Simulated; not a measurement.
BAsO4:

```
As O B
1.0
    -2.22900    2.22900    3.39800
     2.22900   -2.22900    3.39800
     2.22900    2.22900   -3.39800
As O B
1 4 1
Direct
  0.00000 0.00000 0.00000
  0.02000 0.60000 0.90000
  0.88000 0.98000 0.58000
  0.70000 0.12000 0.10000
  0.40000 0.30000 0.42000
  0.75000 0.25000 0.50000
```

Program: an electronic-structure code. Alike in all runs: potentials or basis built-in PAW; cell as given.

Problem. Order these runs on this cell by their pressure, lowest first.
A. level PBE; spin off; k mesh 8 × 8 × 8; cutoff (eV) 420; smearing gaussian 0.1 eV
B. level r2SCAN+rVV10; spin SOC, no magnetisation; k mesh 6 × 6 × 6; cutoff (eV) 500; smearing gaussian 0.05 eV; points for each segment of the path 14
C. level PBEsol+D4; spin off; k mesh 8 × 8 × 8; cutoff (eV) 420; smearing gaussian 0.05 eV
D. level LDA; spin off; k mesh 8 × 8 × 8; cutoff (eV) 420; smearing gaussian 0.05 eV

Solution. D (0.6 GPa), B (2.4 GPa), C (4.6 GPa), A (10.0 GPa).

Caveats: the PAW data sets come from PBE, with cores solved anew for the run's functional, which leaves a small shift of forces and pressure (some runs).

Time and hardware: 4 timed runs behind this (inputs of 6 atoms) took 10 s to 2.8 min of wall time each, on 2 threads of Intel Xeon Platinum 8175M (Skylake/Cascade Lake). For example: PBE single point, 10 s; PBEsol+D4 single point, 10 s; LDA single point, 10 s. Each time covers all that its run computed. The hosts were shared, and the program was a development build.
